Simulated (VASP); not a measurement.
# MgTe: molecular dynamics at constant energy

MgTe, P6_3mc (no. 186), 16 atoms in the cell. PBE, molecular dynamics; PAW potentials Te, Mg (PBE set).

Ensemble: NVE; Starting temperature (K): 1600.

## Input

INCAR:
```
SYSTEM = MgTe
  ALGO = Normal
  EDIFF = 1E-6
  ENCUT = 200
  GGA = PE
  IBRION = 0
  ISIF = 2
  ISMEAR = 0
  ISYM = 0
  KPAR = 2
  LASPH = .True.
  LCHARG = .False.
  LREAL = Auto
  LWAVE = .False.
  MDALGO = 2
  NELM = 60
  NELMIN = 4
  NSW = 60
  POTIM = 2.0
  PREC = Normal
  RANDOM_SEED = 682405 0 0
  SIGMA = 0.05
  SMASS = -3
  TEBEG = 1600
```

KPOINTS:
```
k-points
0
Monkhorst-Pack
  1 2 2
```

POSCAR:
```
MgTe
1.0
    9.0400000000      0.0000000000      0.0000000000
    0.0000000000      7.8288696502      0.0000000000
    0.0000000000      0.0000000000      7.3300000000
Te Mg
8 8
Direct
    0.2500000000      0.1666666666      0.8850000000
    0.7500000000      0.1666666666      0.8850000000
    0.0000000000      0.6666666666      0.8850000000
    0.5000000000      0.6666666666      0.8850000000
    0.0000000000      0.3333333334      0.3850000000
    0.5000000000      0.3333333334      0.3850000000
    0.2499999999      0.8333333334      0.3850000000
    0.7500000000      0.8333333334      0.3850000000
    0.2500000000      0.1666666666      0.5000000000
    0.7500000000      0.1666666666      0.5000000000
    0.0000000000      0.6666666666      0.5000000000
    0.5000000000      0.6666666666      0.5000000000
    0.0000000000      0.3333333334      0.0000000000
    0.5000000000      0.3333333334      0.0000000000
    0.2499999999      0.8333333334      0.0000000000
    0.7500000000      0.8333333334      0.0000000000
```

Commands:
```
cat potpaw_PBE.64/Te/POTCAR potpaw_PBE.64/Mg/POTCAR > POTCAR
mpirun -np 2 vasp_std > vasp.out
```

## Result

- Rise of the mean potential energy above the start (meV/atom): 92.3
- Mean temperature (K): 843
- Electronic steps per ionic step after the first: 4.2

Course of the run:

| Time (fs) | Temperature (K) | Potential energy less the first (meV/atom) |
|---|---|---|
| 2 | 1603 | 0.0 |
| 12 | 1398 | 24.9 |
| 20 | 1019 | 71.0 |
| 30 | 638 | 117.2 |
| 38 | 572 | 125.2 |
| 48 | 713 | 108.1 |
| 56 | 859 | 90.3 |
| 66 | 932 | 81.5 |
| 74 | 897 | 85.8 |
| 84 | 836 | 93.1 |
| 92 | 786 | 99.3 |
| 102 | 655 | 115.1 |
| 110 | 530 | 130.3 |
| 120 | 515 | 132.2 |

The mean temperature lies below the starting 1600 K, since the atoms start on their sites and part of their kinetic energy turns into potential energy.

REPORT:
```
MDALGO =   2
               SCALING =       0
                 CNEXP =     9.000   14.000
           RANDOM_SEED =            682405                0                0

   original number of atomic DOF:         45
   number of independent constraints:      0
   number of active DOF:                  45

========================================
         MD step No.       1
========================================

  Atomic velocities initialized by STEP_tb

  >Energies
                    E_tot             E_pot             E_kin               EPS                ES
   e_b>   -0.46775901E+02   -0.49884632E+02    0.31087303E+01    0.00000000E+00    0.00000000E+00

  >Temperature
               T_sim     T_inst
   tmprt>   1600.000   1603.338

  >Thermostat:
           s(n+1) sdot(n+1)      s(n)   sdot(n)        Qs
   s_b>   0.00000   0.00000   0.00000   0.00000  -3.00000

           RANDOM_SEED =            682405               96                0

[... steps left out ...]

========================================
         MD step No.      60
========================================

  >Energies
                    E_tot             E_pot             E_kin               EPS                ES
   e_b>   -0.46771858E+02   -0.47769908E+02    0.99804993E+00    0.00000000E+00    0.00000000E+00

  >Temperature
               T_sim     T_inst
   tmprt>   1600.000    514.747

  >Thermostat:
           s(n+1) sdot(n+1)      s(n)   sdot(n)        Qs
   s_b>   0.00000   0.00000   0.00000   0.00000  -3.00000

           RANDOM_SEED =            682405               96                0
```

OSZICAR:
```
N       E                     dE             d eps       ncg     rms          rms(c)
DAV:   1     0.172197200394E+03    0.17220E+03   -0.12530E+04   164   0.559E+02
DAV:   2    -0.348566480457E+02   -0.20705E+03   -0.19882E+03   215   0.124E+02
DAV:   3    -0.510885716553E+02   -0.16232E+02   -0.16179E+02   200   0.389E+01
DAV:   4    -0.514533436888E+02   -0.36477E+00   -0.36454E+00   192   0.730E+00
DAV:   5    -0.514643851626E+02   -0.11041E-01   -0.11041E-01   184   0.122E+00    0.932E+00
DAV:   6    -0.500555968341E+02    0.14088E+01   -0.24268E+00   168   0.412E+00    0.669E+00
DAV:   7    -0.498676893973E+02    0.18791E+00   -0.18485E+00   184   0.373E+00    0.269E+00
DAV:   8    -0.498819500392E+02   -0.14261E-01   -0.99872E-02   168   0.955E-01    0.373E-01
DAV:   9    -0.498834681994E+02   -0.15182E-02   -0.22322E-03   200   0.187E-01    0.153E-01
DAV:  10    -0.498844056691E+02   -0.93747E-03   -0.70539E-04   168   0.958E-02    0.440E-02
DAV:  11    -0.498846138748E+02   -0.20821E-03   -0.23524E-04   184   0.534E-02    0.430E-02
DAV:  12    -0.498846306926E+02   -0.16818E-04   -0.36837E-05   200   0.206E-02    0.979E-03
[... left out ...]
     58 T=   494. E= -.46771715E+02 F= -.47729528E+02 E0= -.47729528E+02  EK= 0.95781E+00 SP= 0.00E+00 SK= 0.00E+00
     59 T=   500. E= -.46771744E+02 F= -.47740891E+02 E0= -.47740891E+02  EK= 0.96915E+00 SP= 0.00E+00 SK= 0.00E+00
[... last step whole ...]
       N       E                     dE             d eps       ncg     rms          rms(c)
DAV:   1    -0.477699040093E+02   -0.29013E-01   -0.14448E-06   132   0.609E-01    0.782E-03
DAV:   2    -0.477699077154E+02   -0.37061E-05   -0.42621E-05   164   0.266E-02    0.519E-03
DAV:   3    -0.477699076438E+02    0.71590E-07   -0.88012E-07   120   0.386E-03    0.306E-03
DAV:   4    -0.477699076112E+02    0.32586E-07   -0.21610E-07    88   0.184E-03
     60 T=   515. E= -.46771858E+02 F= -.47769908E+02 E0= -.47769908E+02  EK= 0.99805E+00 SP= 0.00E+00 SK= 0.00E+00
```

Limits: 120 fs of 16 atoms are too short for converged averages.

VASP 6.6.1 took 383 s on 2 cores (Intel Xeon Platinum 8375C @ 2.90GHz (Ice Lake)), a shared host.
